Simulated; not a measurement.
# CdS: spectra, masses and deformation potentials

Aim: levels on a fine mesh, and what follows from them: optical spectra of independent particles, band edges or the Fermi surface. Runs: reference run (LAPW); unstrained (LAPW); all lengths changed by -0.5 % (LAPW); all lengths changed by +0.5 % (LAPW); z strained by -0.5 %, x and y held (LAPW); z strained by +0.5 %, x and y held (LAPW); equal xy, yz and zx engineering shears of -0.5 % (LAPW); equal xy, yz and zx engineering shears of +0.5 % (LAPW). Companion runs by PAW are cited.

Method: DFT PBEsol, all-electron LAPW, scalar-relativistic unless said.

**Measured values to compare with.**

From “Isotope dependence of band-gap energy”, 2008, arxiv:0807.2152, for a bulk crystal of CdS: band gap 2.5809 ± 0.0002 eV.

The results are compared with them further down.

## (1) The structure to begin with

The structure is hexagonal, space group P6_3mc (No. 186). The conventional cell has a = 4.124 Å, b = 4.124 Å, c = 6.710 Å, α = 90.00°, β = 90.00°, γ = 120.00°. Cd (site symmetry 3m) is surrounded by 4 S at 2.52 to 2.53 Å. S (site symmetry 3m) is surrounded by 4 Cd at 2.52 to 2.53 Å.

Structure file:

```
CELL_PARAMETERS angstrom
4.12386 0.00000 0.00000
-2.06193 3.57137 0.00000
0.00000 0.00000 6.70971
ATOMIC_POSITIONS crystal
Cd 0.33333 0.66667 0.99922
Cd 0.66667 0.33333 0.49922
S 0.33333 0.66667 0.37578
S 0.66667 0.33333 0.87578
```

Cartesian axes are those of the input's lattice vectors. The structure goes back to a database entry.

## (2) Reference run, fine mesh, LAPW

Input file input.yaml:

```yaml
crystal:
  lattice:
    - [4.12385909109, 0.0, 0.0]
    - [-2.06192954555, 3.57136673451, 0.0]
    - [0.0, 0.0, 6.70970812336]
  atoms:
    - { symbol: Cd, position: [0.333333333333, 0.666666666667, -0.00077668998] }
    - { symbol: Cd, position: [0.666666666667, 0.333333333333, 0.49922331002] }
    - { symbol: S, position: [0.333333333333, 0.666666666667, 0.37577668998] }
    - { symbol: S, position: [0.666666666667, 0.333333333333, 0.87577668998] }
kpoints:
  mp_grid: { grid: [6, 6, 4] }
scf:
  occupations: { method: fixed }
hamiltonian:
  xc: pbesol
  pseudopotentials: { kind: all_electron, lapw: { basis_error: 0.001 } }
output:
  forces: true
  stress: true
  eigenvalues: true
  eigenstates:
    nscf_kmesh: { grid: [10, 10, 6] }
    de_dk: true
    e_range: [-9, 11.09287523145]
  optics:
    e_range: [0, 30]
    de: 0.2
    sigma: 0.2
    bands: { spectra_wanted_up_to: 30 }
    nscf_kmesh: { grid: [10, 10, 6] }
checkpoint:
  write: ck
  write_wavefunctions: false
```

Launch:

```sh
$ dft run input.yaml --threads 2 --pin off --max-ram 6144MiB --backend cpu --events-out ev --progress --plain --runs-dir out
```

Output:

```text
LAPW: plane waves up to 8.063 Å⁻¹, error target 1.0e-3 eV per atom; small_component_spin mean_spin; S in spheres of 1.094 Å, 14 of its electrons in bands, Dirac shells []; Cd in spheres of 1.427 Å, 20 of its electrons in bands, Dirac shells [] (how accurate: hamiltonian.pseudopotentials.lapw.basis_error, Limitations)
Engine: dft
Pseudopotentials: kind: all_electron
Pseudopotential: Cd, LAPW, valence charge 20, lapw/all_electron/scalar/gaussian/Cd, Koelling and Harmon's equation, gaussian nucleus
Pseudopotential: S, LAPW, valence charge 14, lapw/all_electron/scalar/gaussian/S, Koelling and Harmon's equation, gaussian nucleus
Functional definition: PBEsol
  exchange = pbesol_x
  correlation = pbesol_c
davidson cushion auto → on  (no smearing: the cushion is to keep the highest requested band from converging to the state above it; pin scf.eigensolver.cushion to override)
Crystal: 4 atoms, lattice volume = 98.819 Å³
Basis set: ecut = 247.70492094950612 eV, 881 PW (Γ), exchange–correlation at level 2
Bands: 41, of which v1, the nominal top of the filled ones, is band 34 counted from 1 (33 counted from 0)
Symmetry: 12 space group operations
Space group: P63mc (ITA 186), of the structure as read, at distance tolerance 4.6e-5 Å
k-points: 21 of 144 (time reversal used)
Non-local potential: Cd, projectors of the file, none
Non-local potential: S, projectors of the file, none
Initial density: superposition of atomic densities (chi_scale 0.1, normalization cell, long waves kept (reshape's long-wave potential 0.00 eV rms))
Initial wavefunctions: plane waves of lowest kinetic energy (no species holds an atomic orbital)
Functional: x = pbesol(κ = 0.804, μ = 0.12345679012345678), c = pbesol(β = 0.046)
iter 1 solved again at ethr=3.77e-3 eV; its pass at ethr=1.00e-1 eV (dr2=2.57e0 eV) is discarded
SCF iter   1: F=—  HF=-326024.721549 eV  |F-HF|=—  |Δ(HF+E_count)|=         —  Δρ=3.62e-2  dr2=2.57e0  ethr=3.77e-3  ⟨swp⟩=2.0  Hψ=5857  notcnv=0
preconditioner: auto → Resta (q_TF=auto, 2.564 Å⁻¹)  ε∞=4.8  [insulator: Δε(μ)=1.633 eV  Ē_g=11.533 eV  n_scr=22 (ndim 8)  ℏωp=22.4 eV  f_vac=0.144  ε∞_Penn≈4.8]
SCF iter   2: F=—  HF=-326023.807673 eV  |F-HF|=—  |Δ(HF+E_count)|=   9.14e-1  Δρ=1.49e-2  dr2=3.95e-1  ethr=3.77e-3  ⟨swp⟩=3.0  Hψ=2595  notcnv=0
SCF iter   3: F=—  HF=-326023.722496 eV  |F-HF|=—  |Δ(HF+E_count)|=   8.52e-2  Δρ=7.90e-3  dr2=1.09e-1  ethr=5.81e-4  ⟨swp⟩=2.0  Hψ=2531  notcnv=0
iter 4 solved again at ethr=1.14e-5 eV; its pass at ethr=1.61e-4 eV (dr2=7.74e-3 eV) is discarded
SCF iter   4: F=—  HF=-326023.704054 eV  |F-HF|=—  |Δ(HF+E_count)|=         —  Δρ=2.42e-3  dr2=7.71e-3  ethr=1.14e-5  ⟨swp⟩=2.0  Hψ=4483  notcnv=0
the basis was enlarged: its passes take 75.4 KiB over the memory plan, 2 of 2 planned eigensolver slots
SCF iter   5: F=—  HF=-326023.703190 eV  |F-HF|=—  |Δ(HF+E_count)|=   8.64e-4  Δρ=7.04e-4  dr2=4.91e-4  ethr=1.13e-5  ⟨swp⟩=3.0  Hψ=2621  notcnv=0
SCF iter   6: F=—  HF=-326023.703941 eV  |F-HF|=—  |Δ(HF+E_count)|=   7.51e-4  Δρ=2.32e-4  dr2=7.78e-5  ethr=7.22e-7  ⟨swp⟩=3.7  Hψ=2800  notcnv=0
SCF iter   7: F=—  HF=-326023.704115 eV  |F-HF|=—  |Δ(HF+E_count)|=   1.74e-4  Δρ=5.36e-5  dr2=5.50e-6  ethr=1.14e-7  ⟨swp⟩=4.0  Hψ=2927  notcnv=0
SCF iter   8: F=—  HF=-326023.704130 eV  |F-HF|=—  |Δ(HF+E_count)|=   1.52e-5  Δρ=1.73e-5  dr2=6.15e-7  ethr=8.09e-9  ⟨swp⟩=4.0  Hψ=2995  notcnv=0
SCF iter   9: F=—  HF=-326023.704131 eV  |F-HF|=—  |Δ(HF+E_count)|=   5.72e-7  Δρ=3.05e-6  dr2=1.50e-8  ethr=9.05e-10  ⟨swp⟩=3.9  Hψ=2924  notcnv=0
SCF iter  10: F=—  HF=-326023.704131 eV  |F-HF|=—  |Δ(HF+E_count)|=   6.29e-9  Δρ=1.31e-6  dr2=2.34e-9  ethr=2.21e-11  ⟨swp⟩=3.1  Hψ=2797  notcnv=0
SCF iter  11: F=—  HF=-326023.704131 eV  |F-HF|=—  |Δ(HF+E_count)|=   3.03e-9  Δρ=5.55e-7  dr2=4.67e-10  ethr=5.84e-12 (applied; sched 3.44e-12)  ⟨swp⟩=3.2  Hψ=2758  notcnv=0
SCF iter  12: F=—  HF=-326023.704131 eV  |F-HF|=—  |Δ(HF+E_count)|=   1.34e-9  Δρ=1.87e-7  dr2=5.19e-11  ethr=5.67e-12 (applied; sched 1.00e-12)  ⟨swp⟩=3.0  Hψ=2677  notcnv=0
SCF iter  13: F=—  HF=-326023.704131 eV  |F-HF|=—  |Δ(HF+E_count)|=  7.57e-10  Δρ=8.91e-8  dr2=1.18e-11  ethr=5.36e-12 (applied; sched 1.00e-12)  ⟨swp⟩=2.1  Hψ=2538  notcnv=0
SCF iter  14: F=-326023.704131 eV  HF=-326023.704131 eV  |F-HF|=1.16e-10  |Δ(HF+E_count)|=  2.33e-10  Δρ=3.34e-8  dr2=1.09e-12  ethr=5.28e-12 (applied; sched 1.00e-12)  ⟨swp⟩=2.0  Hψ=2535  notcnv=0
SCF 1 converged in 14 iterations: F = -326023.704131 eV  dr2 = 1.09e-12
NSCF: frozen V_eff on 56 k-points
the basis was enlarged: its passes take 9.3 MiB over the memory plan, 2 of 2 planned eigensolver slots
NSCF: frozen V_eff on 1 k-points
NSCF: frozen V_eff on 1 k-points
NSCF: frozen V_eff on 56 k-points
SCF converged after 14 iterations
Free energy (F): -326023.704131 eV
Harris-Foulkes:  -326023.704131 eV  (|F-HF|=1.16e-10)
Internal energy: -326023.704131 eV  (E = F + TS)
E sigma→0 (E₀):  -326023.704131 eV
Fermi energy:    7.704294 eV
--- Per-component energies (eV) ---
  E_band       = -3454.943499
  E_kinetic    = 340562.733435
  E_xc         = -9637.618378
  E_electrostatic = -656948.819187  (all electrons and nuclei)
  E_smearing   = -0.000000  (= −TS)
  E_closure    = 0.000000  (closes the sum)
  E_atoms      = -326010.068184  (free atoms, spherical and without spin; not in F)
  Σ components = -326023.704131   (vs F -326023.704131, Δ=0.00e0)
  Basis errors (estimates in eV, not in F): energy 4.5e-4 per atom: plane waves 4.0e-4 (2.4e-4 summed), levels above the bands 0.0e0, relativity 1.7e-8, radial functions 4.2e-5, core shells 2.3e-7; eigenvalues (radial functions only) 1.0e-6; not estimated: angular momenta, meshes, grids; target (lapw.basis_error) 1.0e-3; muffin-tin radii S 1.094 Å, Cd 1.427 Å
--- Forces (eV/Å), atoms counted from 1 ---
  atom   1  Cd     0.00000000     0.00000000     0.00120546
  atom   2  Cd    -0.00000000    -0.00000000     0.00120546
  atom   3  S     -0.00000000     0.00000000    -0.00120517
  atom   4  S     -0.00000000    -0.00000000    -0.00120517
  max |Σ_I F_I| component: 5.75e-7 eV/Å
--- Stress (GPa, compression-positive) ---
        0.040197      -0.000000      -0.000000
       -0.000000       0.040197       0.000000
       -0.000000       0.000000       0.015855
  P = ⅓ Tr σ = 0.0321 GPa (0.321 kbar)
--- Band table (eV; the first three rows and the last of 21) ---
  k-point 0: bands = ["-196.4151", "-196.4151", "-141.4703", "-141.4703", "-141.4699", "-141.4699", "-141.4699", "-141.4699", "-93.4959", "-93.4959", "-54.5996", "-54.5995", "-54.5995", "-54.5993", "-54.5993", "-54.5990", "-4.7032", "-4.2519", "-0.0174", "-0.0104", "-0.0104", "0.0760", "0.0760", "0.4202", "0.4202", "0.5158", "0.5158", "0.8631", "3.2237", "6.9268", "6.9268", "7.6556", "7.7043", "7.7043", "8.7971", "10.3834", "14.0644", "14.0644", "14.3557", "15.1727", "15.1727"]
  k-point 1: bands = ["-196.4151", "-196.4151", "-141.4703", "-141.4703", "-141.4699", "-141.4699", "-141.4699", "-141.4699", "-93.4959", "-93.4959", "-54.5995", "-54.5994", "-54.5994", "-54.5994", "-54.5994", "-54.5991", "-4.6358", "-4.3156", "-0.0012", "-0.0012", "0.0273", "0.0598", "0.0598", "0.4373", "0.4373", "0.5050", "0.5050", "0.5765", "3.8620", "6.6257", "7.0339", "7.0339", "7.5830", "7.5830", "9.7118", "10.4605", "13.8636", "14.1329", "14.1329", "14.6636", "14.8832"]
  k-point 2: bands = ["-196.4151", "-196.4151", "-141.4703", "-141.4703", "-141.4699", "-141.4699", "-141.4699", "-141.4699", "-93.4959", "-93.4959", "-54.5994", "-54.5994", "-54.5994", "-54.5994", "-54.5993", "-54.5993", "-4.4739", "-4.4739", "0.0258", "0.0258", "0.0258", "0.0258", "0.2076", "0.2076", "0.4742", "0.4742", "0.4742", "0.4742", "5.1784", "5.1784", "7.3014", "7.3014", "7.3014", "7.3014", "10.4594", "10.4594", "13.7463", "13.7463", "14.4121", "14.4121", "14.4121"]
  k-point 20: bands = ["-196.4151", "-196.4151", "-141.4703", "-141.4703", "-141.4699", "-141.4699", "-141.4699", "-141.4699", "-93.4959", "-93.4959", "-54.5998", "-54.5998", "-54.5997", "-54.5997", "-54.5992", "-54.5992", "-4.1468", "-4.1468", "0.1775", "0.1775", "0.1953", "0.1953", "0.4252", "0.4252", "0.4357", "0.4357", "1.0258", "1.0258", "3.5903", "3.5903", "5.1960", "5.1960", "6.5524", "6.5524", "12.0077", "12.0077", "13.6626", "13.6626", "14.0972", "14.0972", "16.8472"]
--- Fermi surface from the table of eigenstates not read: on its mesh, or on one of the eight of every second point, the electrons fill whole bands (an insulator's do; a metal wants a denser output.eigenstates.nscf_kmesh) ---
```

Wall time 2.5 min (2 threads of Arm Neoverse V1, shared host); peak memory 0.67 GiB.

Dielectric function (mesh 10×10×6, lines of 0.2 eV; smoothed further over energy, so single values depart from the program's file; independent particles, no excitons); n, R and the loss function are for light polarised along x:

```
E (eV)  Re εxx  Im εxx  Re εzz  Im εzz     n      R   loss
   1.0    7.21    0.64    7.32    0.60  2.69  0.210  0.012
   2.2    7.10    1.57    7.17    1.65  2.68  0.213  0.030
   3.4    8.19    3.05    8.24    2.51  2.91  0.252  0.040
   4.6    6.18    6.45    6.08    8.02  2.75  0.287  0.081
   5.8    4.44    6.81    3.69    5.20  2.51  0.291  0.103
   7.0    0.63    7.46    0.57    7.42  2.01  0.356  0.133
   8.2   -2.74    4.96   -2.62    5.14  1.21  0.467  0.155
   9.4   -1.47    2.41   -1.24    2.38  0.82  0.399  0.302
  10.6   -0.61    1.78   -0.80    1.75  0.80  0.287  0.504
  11.8   -0.58    1.21   -0.58    1.22  0.62  0.309  0.673
  13.0   -0.12    0.99   -0.06    1.00  0.66  0.202  0.992
  14.2    0.03    1.00    0.03    1.05  0.72  0.164  1.001
  15.4    0.10    0.68    0.06    0.69  0.63  0.148  1.439
  16.6    0.29    0.52    0.26    0.49  0.66  0.091  1.469
  17.8    0.40    0.46    0.41    0.41  0.71  0.063  1.247
  19.0    0.62    0.54    0.68    0.54  0.85  0.035  0.804
  20.2    0.47    0.46    0.47    0.50  0.75  0.049  1.061
  21.4    0.61    0.41    0.62    0.39  0.82  0.028  0.758
  22.6    0.61    0.37    0.60    0.37  0.81  0.026  0.726
  23.8    0.68    0.31    0.68    0.30  0.84  0.017  0.554
  25.0    0.74    0.27    0.74    0.28  0.88  0.011  0.430
  26.2    0.81    0.29    0.82    0.31  0.91  0.009  0.390
  27.4    0.81    0.30    0.80    0.27  0.92  0.009  0.398
  28.6    0.90    0.31    0.91    0.30  0.96  0.007  0.345
  29.8    0.84    0.31    0.85    0.33  0.93  0.009  0.394
```

On the fine mesh the gap is 1.093 eV and the least direct gap 1.093 eV.

## (3) Reference run, band extrema, LAPW

Input file input.yaml:

```yaml
crystal:
  lattice:
    - [4.12385909109, 0.0, 0.0]
    - [-2.06192954555, 3.57136673451, 0.0]
    - [0.0, 0.0, 6.70970812336]
  atoms:
    - { symbol: Cd, position: [0.333333333333, 0.666666666667, -0.00077668998] }
    - { symbol: Cd, position: [0.666666666667, 0.333333333333, 0.49922331002] }
    - { symbol: S, position: [0.333333333333, 0.666666666667, 0.37577668998] }
    - { symbol: S, position: [0.666666666667, 0.333333333333, 0.87577668998] }
kpoints:
  mp_grid: { grid: [6, 6, 4] }
scf:
  occupations: { method: fixed }
hamiltonian:
  xc: pbesol
  pseudopotentials: { kind: all_electron, lapw: { basis_error: 0.001 } }
output:
  eigenstates:
    kpoints:
      - [0.0, 0.0, 0.0]
      - [0.003281663, -0.001640831, 0.0]
      - [0.006563326, -0.003281663, 0.0]
      - [0.013126651, -0.006563326, 0.0]
      - [0.0, 0.002842003, 0.0]
      - [0.0, 0.005684007, 0.0]
      - [0.0, 0.011368013, 0.0]
      - [0.0, 0.0, 0.005339416]
      - [0.0, 0.0, 0.010678832]
      - [0.0, 0.0, 0.021357664]
      - [0.002320486, 0.000849357, 0.0]
      - [0.004640972, 0.001698714, 0.0]
      - [0.009281944, 0.003397427, 0.0]
      - [0.002320486, -0.001160243, 0.003775537]
      - [0.004640972, -0.002320486, 0.007551075]
      - [0.009281944, -0.004640972, 0.015102149]
      - [0.0, 0.0020096, 0.003775537]
      - [0.0, 0.0040192, 0.007551075]
      - [0.0, 0.008038399, 0.015102149]
      - [0.001894669, 0.000693497, 0.003082713]
      - [0.003789338, 0.001386994, 0.006165427]
      - [0.007578676, 0.002773988, 0.012330853]
      - [0.0, 0.0, 0.0]
      - [0.003281663, -0.001640831, 0.0]
      - [0.006563326, -0.003281663, 0.0]
      - [0.013126651, -0.006563326, 0.0]
      - [0.0, 0.002842003, 0.0]
      - [0.0, 0.005684007, 0.0]
      - [0.0, 0.011368013, 0.0]
      - [0.0, 0.0, 0.005339416]
      - [0.0, 0.0, 0.010678832]
      - [0.0, 0.0, 0.021357664]
      - [0.002320486, 0.000849357, 0.0]
      - [0.004640972, 0.001698714, 0.0]
      - [0.009281944, 0.003397427, 0.0]
      - [0.002320486, -0.001160243, 0.003775537]
      - [0.004640972, -0.002320486, 0.007551075]
      - [0.009281944, -0.004640972, 0.015102149]
      - [0.0, 0.0020096, 0.003775537]
      - [0.0, 0.0040192, 0.007551075]
      - [0.0, 0.008038399, 0.015102149]
      - [0.001894669, 0.000693497, 0.003082713]
      - [0.003789338, 0.001386994, 0.006165427]
      - [0.007578676, 0.002773988, 0.012330853]
    de_dk: true
    e_range: [-3, 4.092777702452]
checkpoint:
  read: ck
  post_process_only: true
```

Launch:

```sh
$ dft run input.yaml --threads 2 --pin off --max-ram 6144MiB --backend cpu --events-out ev --progress --plain --runs-dir out
```

Output:

```text
LAPW: plane waves up to 8.063 Å⁻¹, error target 1.0e-3 eV per atom; small_component_spin mean_spin; S in spheres of 1.094 Å, 14 of its electrons in bands, Dirac shells []; Cd in spheres of 1.427 Å, 20 of its electrons in bands, Dirac shells [] (how accurate: hamiltonian.pseudopotentials.lapw.basis_error, Limitations)
[... 7 set-up lines as earlier in the session ...]
Crystal: 4 atoms, lattice volume = 98.819 Å³
Basis set: ecut = 247.70492094950612 eV, 881 PW (Γ), exchange–correlation at level 2
Bands: 41, of which v1, the nominal top of the filled ones, is band 34 counted from 1 (33 counted from 0)
[... 2 set-up lines as earlier in the session ...]
k-points: 21 of 144 (time reversal used)
[... 2 set-up lines as earlier in the session ...]
Initial density: read from a saved state, or passed on in memory by an earlier SCF of this step, an earlier step, the calling program or the single point that the run made first
Stability of the state it starts from, as read at its close in the unpolarized treatment: not read negative (Ritz values of 1 − χ₀K, real part plus size of imaginary part, from 0.89 to 0.90, by its mixing steps under the symmetry group of the SCF that read it)
[... 2 set-up lines as earlier in the session ...]
NSCF: frozen V_eff on 21 k-points
the basis was enlarged: its passes take 75.4 KiB over the memory plan, 2 of 2 planned eigensolver slots
SCF 1: post-processed at a frozen density
NSCF: frozen V_eff on 44 k-points
post-processed at a frozen density (a non-self-consistent diagonalisation pass)
Frozen density: held to its close (this run's Kohn–Sham map moves it by 0.911 times the closing residual that it is held to, a close tighter than 2.5e-8 e/Å³ being held as that figure; up to 4 times is held)
Free energy (F): -326023.704131 eV
Harris-Foulkes:  -326023.704131 eV  (|F-HF|=1.16e-10)
Internal energy: -326023.704131 eV  (E = F + TS)
E sigma→0 (E₀):  -326023.704131 eV
Fermi energy:    7.704294 eV
--- Per-component energies (eV) ---
  E_band       = -3454.943499
  E_kinetic    = 340562.733390
  E_xc         = -9637.618376
  E_electrostatic = -656948.819145  (all electrons and nuclei)
  E_smearing   = -0.000000  (= −TS)
  E_closure    = 0.000000  (closes the sum)
  E_atoms      = -326010.068184  (free atoms, spherical and without spin; not in F)
  Σ components = -326023.704131   (vs F -326023.704131, Δ=0.00e0)
--- Band table (eV; the first three rows and the last of 21) ---
  k-point 0: bands = ["-196.4151", "-196.4151", "-141.4703", "-141.4703", "-141.4699", "-141.4699", "-141.4699", "-141.4699", "-93.4959", "-93.4959", "-54.5996", "-54.5995", "-54.5995", "-54.5993", "-54.5993", "-54.5990", "-4.7032", "-4.2519", "-0.0174", "-0.0104", "-0.0104", "0.0760", "0.0760", "0.4202", "0.4202", "0.5158", "0.5158", "0.8631", "3.2237", "6.9268", "6.9268", "7.6556", "7.7043", "7.7043", "8.7971", "10.3834", "14.0644", "14.0644", "14.3557", "15.1727", "15.1727"]
  k-point 1: bands = ["-196.4151", "-196.4151", "-141.4703", "-141.4703", "-141.4699", "-141.4699", "-141.4699", "-141.4699", "-93.4959", "-93.4959", "-54.5995", "-54.5994", "-54.5994", "-54.5994", "-54.5994", "-54.5991", "-4.6358", "-4.3156", "-0.0012", "-0.0012", "0.0273", "0.0598", "0.0598", "0.4373", "0.4373", "0.5050", "0.5050", "0.5765", "3.8620", "6.6257", "7.0339", "7.0339", "7.5830", "7.5830", "9.7118", "10.4605", "13.8636", "14.1329", "14.1329", "14.6636", "14.8832"]
  k-point 2: bands = ["-196.4151", "-196.4151", "-141.4703", "-141.4703", "-141.4699", "-141.4699", "-141.4699", "-141.4699", "-93.4959", "-93.4959", "-54.5994", "-54.5994", "-54.5994", "-54.5994", "-54.5993", "-54.5993", "-4.4739", "-4.4739", "0.0258", "0.0258", "0.0258", "0.0258", "0.2076", "0.2076", "0.4742", "0.4742", "0.4742", "0.4742", "5.1784", "5.1784", "7.3014", "7.3014", "7.3014", "7.3014", "10.4594", "10.4594", "13.7463", "13.7463", "14.4121", "14.4121", "14.4121"]
  k-point 20: bands = ["-196.4151", "-196.4151", "-141.4703", "-141.4703", "-141.4699", "-141.4699", "-141.4699", "-141.4699", "-93.4959", "-93.4959", "-54.5998", "-54.5998", "-54.5997", "-54.5997", "-54.5992", "-54.5992", "-4.1468", "-4.1468", "0.1775", "0.1775", "0.1953", "0.1953", "0.4252", "0.4252", "0.4357", "0.4357", "1.0258", "1.0258", "3.5903", "3.5903", "5.1960", "5.1960", "6.5524", "6.5524", "12.0077", "12.0077", "13.6626", "13.6626", "14.0972", "14.0972", "16.8472"]
```

Run time: 19 s. Hardware: 2 threads of Arm Neoverse V1, shared host; peak memory 0.38 GiB.

Band extrema and masses (electron masses, negative for holes; branches count from the edge; one valley's masses where the edge lies off the axes):

| side | k | valleys | level (eV) | direction | branch | mass |
| --- | --- | --- | --- | --- | --- | --- |
| conduction | Γ | 1 | 1.093 | 100 | 1 | 0.121 |
| conduction | Γ | 1 | 1.093 | 010 | 1 | 0.121 |
| conduction | Γ | 1 | 1.093 | 001 | 1 | 0.113 |
| conduction | Γ | 1 | 1.093 | 110 | 1 | 0.121 |
| conduction | Γ | 1 | 1.093 | 111 | 1 | 0.119 |
| valence | Γ | 1 | 0.000 | 100 | 1 | -1.563 |
| valence | Γ | 1 | 0.000 | 100 | 2 | -0.121 |
| valence | Γ | 1 | -0.049 | 100 | 3 | -1.222 |
| valence | Γ | 1 | 0.000 | 010 | 1 | -1.564 |
| valence | Γ | 1 | 0.000 | 010 | 2 | -0.121 |
| valence | Γ | 1 | -0.049 | 010 | 3 | -1.222 |
| valence | Γ | 1 | 0.000 | 001 | 1 | -1.616 |
| valence | Γ | 1 | 0.000 | 001 | 2 | -1.616 |
| valence | Γ | 1 | -0.049 | 001 | 3 | -0.109 |
| valence | Γ | 1 | 0.000 | 110 | 1 | -1.563 |
| valence | Γ | 1 | 0.000 | 110 | 2 | -0.121 |
| valence | Γ | 1 | -0.049 | 110 | 3 | -1.222 |
| valence | Γ | 1 | 0.000 | 111 | 1 | -1.581 |
| valence | Γ | 1 | 0.000 | 111 | 2 | -0.177 |
| valence | Γ | 1 | -0.049 | 111 | 3 | -0.273 |

(Part 1 of 2 ends here.)
